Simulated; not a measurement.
A run of the program is set up as follows.

File input.yaml:

```yaml
crystal:
  lattice:
    - [0.0, 2.035, 2.035]
    - [2.035, 0.0, 2.035]
    - [2.035, 2.035, 0.0]
  atoms:
    - { symbol: Au, position_ang: [0.0, 0.0, 0.0] }
kpoints:
  mp_grid: { grid: [11, 11, 11] }
  band_path:
    path:
      - [0.0, 0.0, 0.0]
      - [0.5, 0.0, 0.5]
      - [0.5, 0.25, 0.75]
      - [0.375, 0.375, 0.75]
      - [0.0, 0.0, 0.0]
      - [0.5, 0.5, 0.5]
      - [0.625, 0.25, 0.625]
      - [0.5, 0.25, 0.75]
    npoints: 8
scf:
  occupations: { method: gaussian, width: 0.05 }
hamiltonian:
  xc: r2scan
  dispersion: d3bj
  pseudopotentials: { kind: all_electron, lapw: { basis_error: 0.001 } }
  hubbard:
    sites: [{ species: Au, l: d, u_eff: 5 }]
    double_counting: fll
    projectors: ortho-atomic
output:
  forces: true
  stress: true
  eigenvalues: true
  hubbard: {}
```

Potentials or basis: all-electron LAPW, scalar-relativistic.

The run is started by

```sh
$ dft run input.yaml --threads 1 --pin off --max-ram 2560MiB --backend cpu --events-out ev --progress --plain --runs-dir out
```

(1) Estimate the band gap along the path.

(2) Predict the pressure.

Results:

(1) none (metal or under the smearing width).

(2) 7.0 GPa.

Caveat: spin-orbit coupling is left out, which moves the levels of the heavy elements; U without spin polarisation on a metal has little footing; pairwise dispersion overbinds metals, which lowers pressure and volume; the U is typed as a test and isn't derived for this compound; the dispersion damping was fitted for another functional or another form of the correction.

Run time: the r2SCAN+D3(BJ)+U band structure behind this took 14 s of wall time on one thread of Arm Neoverse V1, with a peak memory of 0.33 GiB. The host was shared with other jobs. The program was a development build.
